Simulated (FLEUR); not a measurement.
Fe: band structure with LDA

The system is Fe.

```
Fe
1.0
     2.41537    0.00000    0.00000
     1.20126    2.35867    0.00000
     0.00726   -0.00016    4.27309
Fe
2
Direct
  0.13700 0.22948 0.25000
  0.86300 0.77052 0.75000
```

This isn't the form of Fe at room conditions, which is bcc.

```yaml
Program: FLEUR MaX-R8.1 (later development tree)
Task: band structure
Functional: LDA
Potentials_or_basis: all-electron
Basis: FLAPW
Kmax: 4.64 1/bohr
k_mesh: 12 × 11 × 6
Occupations: fermi-dirac, width 0.05 eV
Spin: collinear spin, ferromagnetic start
Starting_moments: "[3.0, 3.0] μB"
Gmax: 14.4 1/bohr
Muffin-tin_radii: Fe 2.11 bohr
lmax: Fe 8
lnonsphr: Fe 8
Local_orbitals_a_species: Fe 5
Max_iterations: 60
Mixing_factor: 0.05
Mixer: Anderson
Mixer_history: 15
Density_convergence: 1e-05 me/bohr^3
```

The band gap along the path is none (metal or under the smearing width) and the net moment is 4.87 μB per cell. The site moments are Fe +2.43 μB and the valence electrons inside the program's atomic spheres are Fe 14.36 (radii Fe 2.11 bohr).

Levels at the corners of the path, in eV from the Fermi level:
Spin up:
| point | band 17 | band 18 | band 19 | band 20 | band 21 | band 22 |
| --- | --- | --- | --- | --- | --- | --- |
| X | -1.09 | -1.09 | -0.67 | -0.67 | 13.23 | 13.23 |
| Γ | -1.04 | -0.82 | -0.45 | -0.29 | 5.67 | 17.87 |
| Y | -0.37 | -0.23 | 1.59 | 1.91 | 9.20 | 9.70 |
| L | -0.34 | -0.34 | 0.19 | 0.19 | 6.31 | 6.31 |
| Γ | -1.04 | -0.82 | -0.45 | -0.29 | 5.67 | 17.87 |
| Z | -0.24 | -0.19 | 1.47 | 4.27 | 8.74 | 9.26 |
| N | -0.10 | -0.10 | 2.34 | 2.36 | 7.18 | 7.21 |
| Γ | -1.04 | -0.82 | -0.45 | -0.29 | 5.67 | 17.87 |
| M | -0.25 | -0.21 | 1.50 | 4.20 | 8.76 | 9.29 |
| R | -0.10 | -0.10 | 2.27 | 2.29 | 7.18 | 7.21 |
| Γ | -1.04 | -0.82 | -0.45 | -0.29 | 5.67 | 17.87 |
Spin down:
| point | band 9 | band 10 | band 11 | band 12 | band 13 | band 14 | band 15 | band 16 | band 17 | band 18 |
| --- | --- | --- | --- | --- | --- | --- | --- | --- | --- | --- |
| X | -5.87 | -5.87 | -0.99 | -0.99 | -0.53 | -0.53 | 0.54 | 0.54 | 1.27 | 1.27 |
| Γ | -7.96 | -3.47 | -0.85 | -0.85 | -0.03 | 0.23 | 0.29 | 0.75 | 0.82 | 1.56 |
| Y | -3.00 | -2.99 | -1.94 | -1.70 | -1.21 | -0.62 | 0.61 | 2.09 | 2.34 | 2.37 |
| L | -3.40 | -3.40 | -1.74 | -1.74 | 0.46 | 0.46 | 1.39 | 1.39 | 2.23 | 2.23 |
| Γ | -7.96 | -3.47 | -0.85 | -0.85 | -0.03 | 0.23 | 0.29 | 0.75 | 0.82 | 1.56 |
| Z | -3.10 | -2.59 | -2.58 | -0.59 | -0.27 | 0.20 | 0.27 | 1.97 | 2.12 | 2.24 |
| N | -3.01 | -3.01 | -1.60 | -1.59 | 0.49 | 0.49 | 1.23 | 1.23 | 2.23 | 2.23 |
| Γ | -7.96 | -3.47 | -0.85 | -0.85 | -0.03 | 0.23 | 0.29 | 0.75 | 0.82 | 1.56 |
| M | -3.09 | -2.58 | -2.57 | -0.63 | -0.24 | 0.15 | 0.24 | 1.96 | 2.11 | 2.22 |
| R | -3.03 | -3.03 | -1.59 | -1.58 | 0.51 | 0.51 | 1.25 | 1.25 | 2.21 | 2.22 |
| Γ | -7.96 | -3.47 | -0.85 | -0.85 | -0.03 | 0.23 | 0.29 | 0.75 | 0.82 | 1.56 |

Core levels (eV from the Fermi level):
```tsv
atom	levels
1 Fe	1s1/2 -6974.3, 2s1/2 -810.8, 2p1/2 -699.1, 2p3/2 -686.7
2 Fe	1s1/2 -6974.3, 2s1/2 -810.8, 2p1/2 -699.1, 2p3/2 -686.7
```

It took 16 min on 1 thread of Intel(R) Xeon(R) Processor @ 2.70GHz (shared host), peak memory 0.19 GiB.
